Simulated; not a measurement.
**Li2CO3: a ladder of calculations**

Cell of run 1: an entry of the Crystallography Open Database (COD), atoms as given.

Space group C2/c (No. 15); a = 8.3588, b = 4.9738, c = 6.1938 Å, β = 114.79°.

```
site  Wyckoff  site symmetry       x       y       z
  Li       8f              1  0.6968  0.9454  0.8334
   C       4e              2  0.5000  0.5665  0.2500
  O7       4e              2  0.5000  0.8213  0.2500
  O9       8f              1  0.1463  0.9369  0.3133
```

One atom of each set is listed; the run and its k-mesh use a cell of 12 atoms with edges of 4.86, 4.86, 6.19 Å.

Relaxed positions (PBE, cell held):

Li (0.6973, 0.9461, 0.8346)
C (0.5000, 0.5671, 0.2500)
O7 (0.5000, 0.8245, 0.2500)
O9 (0.1474, 0.9359, 0.3132)

All runs are DFT with the program (plane waves and PAW, scalar-relativistic unless spin–orbit coupling is named, Γ-centred meshes, Fermi–Dirac smearing where given) in this cell.

Run 1: PBE, atoms as given; 420 eV, 6×6×4 k-points, smearing 0.02 eV.
Run 2: PBE, atoms relaxed; 420 eV, 6×6×4 k-points, smearing 0.02 eV.
Run 3: r2SCAN, at the relaxed atoms; 500 eV, 6×6×4 k-points, smearing 0.02 eV.

```json
{"run": "1", "C V_zz (η)": "2.68 (0.14)", "O7 V_zz (η)": "-11.81 (0.94)", "O9 V_zz (η)": "12.19 (0.91)"}
{"run": "2", "C V_zz (η)": "2.64 (0.14)", "O7 V_zz (η)": "-11.95 (0.97)", "O9 V_zz (η)": "12.51 (0.88)"}
{"run": "3", "C V_zz (η)": "?", "O7 V_zz (η)": "?", "O9 V_zz (η)": "?"}
```

V_zz in 10²¹ V/m²; 3 of the 4 sets of like atoms are followed.

(1) Estimate the row of run 3.

## Answers

(1) C: 3.13 (0.13); O7: -12.42 (0.97); O9: 12.94 (0.88). It lies nearest to run 2, from whose tensors on these sites it differs by 0.50 at most (largest principal value of the difference, on C). Taken one at a time, the functional (r2SCAN with its higher cutoff) moves the tensors on these sites by up to 0.50 (largest principal value of the change, on C), the positions of the atoms (as given or relaxed) by 0.34 (O7).

In runs 1, 3 the atoms aren't at the calculated equilibrium (largest force 0.98, 0.51 eV/Å).

Time and hardware: 3 timed runs behind this (inputs of 12 atoms) needed 21 to 47 s of wall time each, on one thread of Arm Neoverse V2. Launch command: `dft run input.yaml --threads 1 --pin off --max-ram 2560MiB --backend cpu --events-out ev --progress --plain --runs-dir out`. The hosts were shared with other jobs. The program was a development build.
